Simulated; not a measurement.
## Sr3SnO: equation of state with revPBE

Sr3SnO:

```
CELL_PARAMETERS angstrom
5.12000 0.00000 0.00000
0.00000 5.12000 0.00000
0.00000 0.00000 5.12000
ATOMIC_POSITIONS crystal
Sn 0.00000 0.00000 0.00000
Sr 0.50000 0.50000 0.00000
Sr 0.50000 0.00000 0.50000
Sr 0.00000 0.50000 0.50000
O 0.50000 0.50000 0.50000
```

* Program: an electronic-structure code
* Task: equation of state
* Functional: revPBE
* Potentials or basis: built-in PAW
* Cutoff: 420 eV
* Density cutoff: 1680 eV
* k mesh: 5 × 5 × 5
* Occupations: fermi-dirac, width 0.05 eV
* Spin: no spin polarisation

* Equilibrium volume: 28.51 Å³/atom (rough: see the caveat)
* Bulk modulus: 41 GPa (rough)

Energy against volume, from the lowest point:
| volume (Å³/atom) | energy (meV/atom) |
| --- | --- |
| 25.233 | 59.32 |
| 25.770 | 40.02 |
| 26.307 | 24.97 |
| 26.844 | 13.80 |
| 27.380 | 6.13 |
| 27.917 | 1.65 |
| 28.454 | 0.00 |

All runs of the series together: 14 s on 2 threads of Arm Neoverse V1 (shared host).

Caveat: the potentials were made for another functional, which shifts forces and pressure; the minimum lies near or beyond the end of the volumes run.
